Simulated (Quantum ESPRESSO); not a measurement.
A run of Quantum ESPRESSO 7.5 is set up as follows.

The input pw.in:

```
&CONTROL
  calculation = 'scf'
  prefix = 'pwscf'
  outdir = './tmp'
  pseudo_dir = './pseudo'
  tprnfor = .true.
  tstress = .true.
  disk_io = 'low'
/
&SYSTEM
  ibrav = 0
  A = 6.16754819
  nat = 4
  ntyp = 3
  ecutwfc = 36
  ecutrho = 216
  nbnd = 31
  input_dft = 'sla+pw+pbx+pbc+vv10'
  occupations = 'smearing'
  smearing = 'gaussian'
  degauss = 0.00367493
  nspin = 2
  starting_magnetization(1) = 0.1176
  starting_magnetization(2) = 0
  starting_magnetization(3) = 0
/
&ELECTRONS
  conv_thr = 8d-10
  electron_maxstep = 120
  mixing_beta = 0.3
/
ATOMIC_SPECIES
Co    58.9332 Co.LDA_PW-JTH.UPF
Pt   195.0840 Pt.LDA_PW-JTH.UPF
O     15.9990 O.LDA_PW-JTH.UPF
CELL_PARAMETERS alat
   0.2321506385    0.1705175408    0.9576167543
  -0.2268059409    0.1854611322    0.9542943968
   0.0156138772   -0.2117072408    0.9361496258
ATOMIC_POSITIONS alat
Co    -0.0360896503    0.0282110246    1.3544069763
Pt    -0.1556862405    0.0358096515    1.8866896430
O      0.0227122974    0.1115780725    2.5186342011
O     -0.0106906079    0.0145622945    0.4028043867
K_POINTS automatic
6 6 6 0 0 0
HUBBARD {ortho-atomic}
U Co-3d 5.0
U Pt-5d 1.0
```

File pp_density.in:

```
&INPUTPP
  prefix = 'pwscf'
  outdir = './tmp'
  filplot = 'density.dat'
  plot_num = 0
/
&PLOT
  nfile = 1
  filepp(1) = 'density.dat'
  iflag = 3
  output_format = 6
  fileout = 'density.cube'
/
```

pp_potential.in

```
&INPUTPP
  prefix = 'pwscf'
  outdir = './tmp'
  filplot = 'potential.dat'
  plot_num = 11
/
&PLOT
  nfile = 1
  filepp(1) = 'potential.dat'
  iflag = 3
  output_format = 6
  fileout = 'potential.cube'
/
```

File pp_spin.in:

```
&INPUTPP
  prefix = 'pwscf'
  outdir = './tmp'
  filplot = 'spin.dat'
  plot_num = 6
/
&PLOT
  nfile = 1
  filepp(1) = 'spin.dat'
  iflag = 3
  output_format = 6
  fileout = 'spin.cube'
/
```

Potentials or basis: JTH 2.0 LDA.

Run with:

```sh
$ OMP_NUM_THREADS=1 pw.x -in pw.in > pw.out
$ OMP_NUM_THREADS=1 pp.x -in pp_density.in > pp_density.out
$ OMP_NUM_THREADS=1 pp.x -in pp_potential.in > pp_potential.out
$ OMP_NUM_THREADS=1 pp.x -in pp_spin.in > pp_spin.out
```

What does it give for the site moments?

Co +1.18; Pt -0.07; O +0.05, +0.09 μB.

Estimate the net moment.

1.65 μB per cell.

Forces in eV/Å, atoms in the order of the input:
```
Co    0.251  14.662   1.823
Pt   -0.579  -0.981  -0.701
O    -0.529  -0.051   5.207
O     0.857 -13.630  -6.329
```

Caveat: the k mesh is coarse (spacing up to 0.45 Å⁻¹), so the values aren't converged; the potentials were made for another functional, which shifts forces and pressure; rVV10's parameter b was fitted to another functional; the cell as given lies far from equilibrium; a cell with one magnetic atom can't hold antiferromagnetic order, which such compounds often take. The state reached can hang on the start; a lower one may exist.

The Quantum ESPRESSO run behind this (4 atoms in its input) needed 16 min of wall time on one thread of AMD EPYC 7R13 (Zen 3). The host was shared with other jobs, which can slow a run.
